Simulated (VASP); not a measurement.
## AlP: relaxation of cell and atoms with PBE+D3(BJ)

AlP:

```
Al P
1.0
     3.88768    0.00000    0.00000
    -1.94384    3.36683    0.00000
     0.00000    0.00000    6.38072
Al P
2 2
Direct
  0.33333 0.66667 0.00004
  0.66667 0.33333 0.50004
  0.33333 0.66667 0.37496
  0.66667 0.33333 0.87496
```

Measurements of this composition are mostly on another form, of space group No. 216.

```yaml
Program: VASP 6.6.1
Task: relaxation of cell and atoms
Functional: PBE
Dispersion: D3(BJ)
Potentials_or_basis: VASP PAW PBE potentials, release 64 (Al, P)
Cutoff: 600 eV
k_mesh: 9 × 9 × 4
Occupations: gaussian, width 0.02 eV
Spin: no spin polarisation
Dipole_correction: no
Further_INCAR_settings: ALGO = Fast; EDIFF = 1e-06; IBRION = 2; EDIFFG = -0.005; NSW = 70; ISIF = 3
```

```
Relaxed volume                         : 20.24 Å³/atom
Relaxed cell                           : a = 3.847 Å, b = 3.847 Å, c = 6.319 Å, α = 90.00°, β = 90.00°, γ = 120.00°
Space group after relaxing (to 0.05 Å) : P6_3mc (No. 186)
Energy gained by relaxing              : 5.3 meV/atom
Ionic steps                            : 7
Pressure after relaxing                : 0.0 GPa
Band gap on the k mesh                 : 1.97 eV, indirect (least direct gap 2.45 eV)
Dispersion energy per atom             : -0.309 eV
```

The path:
```tsv
step	energy change (eV)	largest force (eV/Å)	pressure (GPa)	volume (Å³)
1	0.0000	0.0038	-2.61	83.52
2	-0.0133	0.0132	1.72	79.47
3	-0.0211	0.0095	-0.02	80.98
4	-0.0211	0.0096	0.05	80.93
5	-0.0211	0.0029	-0.02	80.99
6	-0.0211	0.0031	-0.02	80.99
7	-0.0211	0.0010	-0.01	80.98
```

Final structure:
```
Al P
1.0
     3.84684    0.00000    0.00000
    -1.92342    3.33146    0.00000
     0.00000    0.00000    6.31875
Al P
2 2
Direct
  0.33333 0.66667 0.00017
  0.66667 0.33333 0.50017
  0.33333 0.66667 0.37483
  0.66667 0.33333 0.87483
```

Levels at points of the mesh, in eV from the valence-band top:
```csv
k point,band 5,band 6,band 7,band 8,band 9,band 10,band 11,band 12
"(0.00, 0.00, 0.00)",-0.94,-0.12,0.00,0.00,2.45,3.36,4.25,4.25
"(0.00, 0.00, 0.50)",-0.52,-0.52,-0.52,-0.52,3.28,3.28,4.77,4.77
```

Run time: 82 s on 1 thread of Intel(R) Xeon(R) Platinum 8488C (Sapphire Rapids), with other jobs on the host, peak memory 0.25 GiB.

Caveat: an odd mesh through Γ misses points on the zone boundary, where band edges often lie.
